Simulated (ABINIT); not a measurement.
A calculation with ABINIT 10.8.3 (patched build) of CeS (ASE script, structure from a POSCAR):

File run.py:

```python
import json, os
import numpy as np
from ase.units import GPa
from ase.calculators.abinit import Abinit, AbinitProfile
from ase.io import read

atoms = read('POSCAR')
atoms.set_initial_magnetic_moments([1.0, 0.0])

profile = AbinitProfile(command='abinit', pp_paths=[os.path.abspath('pseudos')])
params = dict(
    pps='pawxml', xc='PBE',
    ecut=544.2277,
    pawecutdg=1088.4554,
    kptopt=1,
    ngkpt=[8, 8, 8],
    nshiftk=1,
    shiftk=[0.0, 0.0, 0.0],
    ixc=11,
    nband=17,
    occopt=3,
    tsmear=0.05,
    nstep=100,
    tolvrs=1e-09,
    prtwf=0,
    prtden=0,
)

atoms.calc = Abinit(profile=profile, directory='run', **params)
energy = atoms.get_potential_energy()
forces = atoms.get_forces()
stress = atoms.get_stress()
print(f'energy {energy:.6f} eV')
print('forces (eV/A)')
print(np.round(forces, 5))
print('stress (GPa, Voigt, tension positive)', np.round(stress / GPa, 4))
json.dump(dict(energy=energy, forces=forces.tolist(), stress=stress.tolist(), cell=atoms.cell.tolist(), frac=atoms.get_scaled_positions(wrap=False).tolist()), open('results.json', 'w'))
```

The input POSCAR:

```
CeS
1.0
    0.0000000000      2.8890000000      2.8890000000
    2.8890000000      0.0000000000      2.8890000000
    2.8890000000      2.8890000000      0.0000000000
Ce S
1 1
Direct
    0.0000000000      0.0000000000      0.0000000000
    0.5000000000      0.5000000000      0.5000000000
```

Potentials or basis: JTH PAW PBE v2.0.

Run with:

```sh
$ python run.py
```

Q: Write the same calculation in another form: native input, structure from a POSCAR.

A: As run:

File run.abi:

```
# Pseudopotentials
pp_dirpath "./"
pseudos "Ce.GGA_PBE-JTH.xml, S.GGA_PBE-JTH.xml"

# Structure
structure "poscar:POSCAR"
natom 2

# Plane-wave basis
ecut 20.0
pawecutdg 40.0

# k points
kptopt 1
ngkpt 8 8 8
nshiftk 1
shiftk 0.0 0.0 0.0

# Exchange and correlation
ixc 11

# Bands and occupations
nband 17
occopt 3
tsmear 0.05 eV

# Spin
nsppol 2
spinat
     0.0000000000     0.0000000000     1.0000000000
     0.0000000000     0.0000000000     0.0000000000

# SCF cycle
nstep 100
tolvrs 1.0e-9

# Output
iomode 3
prtwf 0
prtden 0
prteig 0
prtebands 0
```

POSCAR

```
CeS
1.0
    0.0000000000      2.8890000000      2.8890000000
    2.8890000000      0.0000000000      2.8890000000
    2.8890000000      2.8890000000      0.0000000000
Ce S
1 1
Direct
    0.0000000000      0.0000000000      0.0000000000  Ce
    0.5000000000      0.5000000000      0.5000000000  S
```

Potentials or basis: JTH PAW PBE v2.0.

Launch:

```console
$ abinit run.abi > log 2>&1
```

Both were run:

|  | ASE script, structure from a POSCAR | native input, structure from a POSCAR |
| --- | --- | --- |
| Pressure | -2.5 GPa | -2.5 GPa |
| Band gap on the k mesh | none (metal or under the smearing width) | none (metal or under the smearing width) |
| Net moment | 0.66 μB per cell | 0.66 μB per cell |
| Site moments | Ce +0.59; S -0.01 μB | Ce +0.59; S -0.01 μB |
| Valence electrons inside the program's atomic spheres | Ce 9.01; S 3.61 | Ce 9.01; S 3.61 |

Keys that steer only the numerical path or the files written may differ.

Caveat: the magnetic or orbital state may not be the lowest; small starting moments can end in a higher magnetic state in this program; spin-orbit coupling is left out, which moves the levels of the heavy elements; without U or exact exchange the f levels are misplaced, which can close gaps and shift moments and volumes.

Time and hardware: of two timed runs behind this (PBE single point; inputs of 2 atoms), the shorter took 2 min of wall time and the longer 2.1 min, on one thread of Arm Neoverse V1. The hosts were shared with other jobs.
